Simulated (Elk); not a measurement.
## Hf: single point with PBE

The system is Hf, a slab with vacuum.

```xyz
5
Lattice="3.1396 0.0000 0.0000 0.0000 3.1396 0.0000 0.0000 0.0000 23.8800" Properties=species:S:1:pos:R:3 pbc="T T T"
Hf    1.5698    1.5698    7.5000
Hf    0.0000    0.0000    9.7200
Hf    1.5698    1.5698   11.9400
Hf    0.0000    0.0000   14.1600
Hf    1.5698    1.5698   16.3800
```

The cell isn't the ideal one: the (1 0 0) slab of Hf, cut from the database cell, not relaxed.

```yaml
Program: Elk 11.2.3 (patched build)
Task: single point
Functional: PBE
Potentials_or_basis: APW+lo
rgkmax: 8
k_mesh: 6 × 6 × 1
Occupations: fermi-dirac, width 0.05 eV
Spin: no spin polarisation
tasks: "[0, 33, 43, 53]"
Muffin-tin_radii: Hf 2.78 bohr
gmaxvr: 14
lmaxapw: 9
lmaxo: 8
nrmtscf: 1.5
nempty: 8
epspot: 1e-06
epsengy: 1e-05
maxscl: 120
tforce: yes
tshift: no
```

The largest force is 1.052 eV/Å and the band gap on the k mesh is none (metal or under the smearing width). The work function is 4.08 eV and the density of states at the Fermi level is 12.80 states/eV per cell.

Forces on the atoms (eV/Å):
```
Hf   0.000  0.000  0.582
Hf   0.000  0.000 -1.052
Hf   0.000  0.000  0.000
Hf   0.000  0.000  1.052
Hf   0.000  0.000 -0.582
```

Levels at points of the mesh, in eV from the Fermi level:
| k point | band 61 | band 62 | band 63 | band 64 | band 65 | band 66 | band 67 | band 68 | band 69 | band 70 |
| --- | --- | --- | --- | --- | --- | --- | --- | --- | --- | --- |
| (0.00, 0.00, 0.00) | -2.03 | -1.56 | -0.78 | -0.05 | 0.08 | 0.14 | 1.05 | 1.59 | 1.63 | 1.63 |
| (0.50, 0.00, 0.00) | -0.43 | -0.28 | -0.02 | 0.09 | 0.33 | 0.39 | 0.44 | 0.74 | 1.02 | 1.04 |
| (0.50, 0.50, 0.00) | -1.95 | -1.73 | -1.24 | -1.24 | -0.16 | -0.16 | 1.26 | 1.26 | 2.37 | 3.15 |

Wall time 57 s on 8 threads of Arm Neoverse V2 (shared host), peak memory 0.77 GiB.

Caveat: levels beside a vacuum are less certain in this program; with lmaxo under 10 this program's forces and energies of distorted or low-symmetry cells aren't converged; forces at this basis size can be off by some per cent. The run has no spin-orbit coupling, so splittings on Hf are missing.
